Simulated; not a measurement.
# NbIr3: do energies and stresses tell the same story?

Method: DFT PBE, scalar-relativistic, plane waves, PAW.

Cutoff 420 eV; k points 12×12×12 on the computed 4-atom cell (Γ-centred); Gaussian smearing, width 0.10 eV; no spin polarisation.

Relaxed cell: Pm-3m, a = 3.921 Å, b = 3.921 Å, c = 3.921 Å, α = 90.00°, β = 90.00°, γ = 90.00°, 4 atoms in the primitive cell. Whether it is the stable form of this composition wasn't checked.

Energies at zero smearing and pressures from the stress tensor, at volumes with shape and atoms relaxed:
```tsv
V (Å³/atom)	E − E(first) (meV/atom)	P (GPa)
13.267	0.00	54.45
13.719	-128.48	37.11
14.171	-212.03	22.54
14.623	-257.82	10.28
15.076	-271.86	-0.02
15.528	-259.23	-8.67
15.980	-224.20	-15.92
16.583	-148.87	-23.77
```

Check P = −dE/dV between neighbouring volumes, and get the bulk modulus from the pressures alone.

With 1 eV/Å³ = 160.2 GPa:
```json
{"middle V (Å³/atom)": "13.493", "−ΔE/ΔV (GPa)": "45.513", "mean P (GPa)": "45.779"}
{"middle V (Å³/atom)": "13.945", "−ΔE/ΔV (GPa)": "29.601", "mean P (GPa)": "29.824"}
{"middle V (Å³/atom)": "14.397", "−ΔE/ΔV (GPa)": "16.221", "mean P (GPa)": "16.411"}
{"middle V (Å³/atom)": "14.849", "−ΔE/ΔV (GPa)": "4.974", "mean P (GPa)": "5.134"}
{"middle V (Å³/atom)": "15.302", "−ΔE/ΔV (GPa)": "-4.477", "mean P (GPa)": "-4.341"}
{"middle V (Å³/atom)": "15.754", "−ΔE/ΔV (GPa)": "-12.409", "mean P (GPa)": "-12.291"}
{"middle V (Å³/atom)": "16.282", "−ΔE/ΔV (GPa)": "-20.012", "mean P (GPa)": "-19.843"}
```

The two differ by 0.27 GPa at most. The mean of two end pressures misses the average over a step by about ΔV² P″/12, up to 0.25 GPa here; with that taken off 0.02 GPa remains. Around V = 15.076 Å³/atom, the two neighbours give B = −V ΔP/ΔV = 15.076 × 18.95 / 0.905 = 315.8 GPa, against B0 = 313.8 GPa from the Birch–Murnaghan fit of the energies.

Spin–orbit coupling is left out, which can shift energies with elements as heavy as these.

Cost: 9 runs of about 1.3 core-minutes in all, on AMD EPYC 9R45 (Zen 5) (shared hosts).